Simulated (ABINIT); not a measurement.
Runs of ABINIT 10.8.3 (patched build) on NbC (Niobocarbide). The structure is cubic, space group Fm-3m (No. 225). The conventional cell has a = 4.469 Å, b = 4.469 Å, c = 4.469 Å, α = 90.00°, β = 90.00°, γ = 90.00°. Nb (site symmetry m-3m) is surrounded by 6 C at 2.23 Å. C (site symmetry m-3m) has 6 Nb at 2.23 Å as nearest neighbours. 

```csv
level,V0 of scaled cells (Å³/atom),B0 (GPa)
RPBE,(c),288
revPBE,11.37,292
WC,(b),(a)
AM05,10.95,323
BLYP,11.68,272
```

Alike in all rows: task equation of state; potentials or basis JTH PAW PBE v2.0; no spin polarisation; cell as given; k mesh 10 × 10 × 10; cutoff (eV) 626; smearing fermi-dirac 0.05 eV.

Estimate the missing entries.

(a) 318; (b) 11.05; (c) 11.40.

Caveats: pressures at fixed basis lie under the slope of the energies; the PAW data sets were made with another functional, which shifts forces and pressure a little.

Runs at the PBE level aren't shown here.

Time and hardware: 5 timed runs behind this (inputs of 2 atoms) took 78 s to 1.8 min of wall time each (median 93 s), on one thread of Arm Neoverse V2 or Intel Xeon 6975P-C (Granite Rapids). The hosts were shared, so the times are rough.
